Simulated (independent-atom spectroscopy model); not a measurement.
# HoNiC₂: photoelectron survey

Material: HoNiC₂, density 8.636 g/cm³ (from a cell in the Crystallography Open Database). Peak areas are calculated for a homogeneous solid (computed cross sections, dipole angular factors, TPP-2M paths, tabulated binding energies of the elements, no chemical shifts). The TPP-2M gap parameter is set to 0, which shortens the paths if the solid is an insulator. At this photon energy non-dipole terms are ignored and TPP-2M is extrapolated. Listed are full shells bound by more than 14 eV, with kinetic energy above 150 eV and area above 1 % of the strongest (a doublet is listed only if both partners pass the cuts on binding and kinetic energy, and then whole if its stronger partner passes 1 %); Auger lines and the 2s levels of N, O and F are left out, and shallow levels are bands in real solids.

Conditions: photon energy 9251.7 eV, 54.7° between source and analyser.

```csv
binding energy (eV),assignment,relative intensity
24.1,Ho 5p3/2,2.2
30.8,Ho 5p1/2,1.4
49.3,Ho 5s,1.8
66.2,Ni 3p3/2,1.2
68.0,Ni 3p1/2,0.67
110.8,Ni 3s,3.0
160.0,Ho 4d,13.2
284.2,C 1s,1.3
308.2,Ho 4p3/2,17.3
343.5,Ho 4p1/2,10.3
432.4,Ho 4s,10.8
852.7,Ni 2p3/2,8.8
870.0,Ni 2p1/2,4.8
1008.6,Ni 2s,19.0
1351.0,Ho 3d5/2,34.9
1392.0,Ho 3d3/2,26.1
1741.0,Ho 3p3/2,69.3
1923.0,Ho 3p1/2,40.0
2128.0,Ho 3s,36.4
8071.0,Ho 2p3/2,100.0
8333.0,Ni 1s,45.7
8918.0,Ho 2p1/2,24.7
```
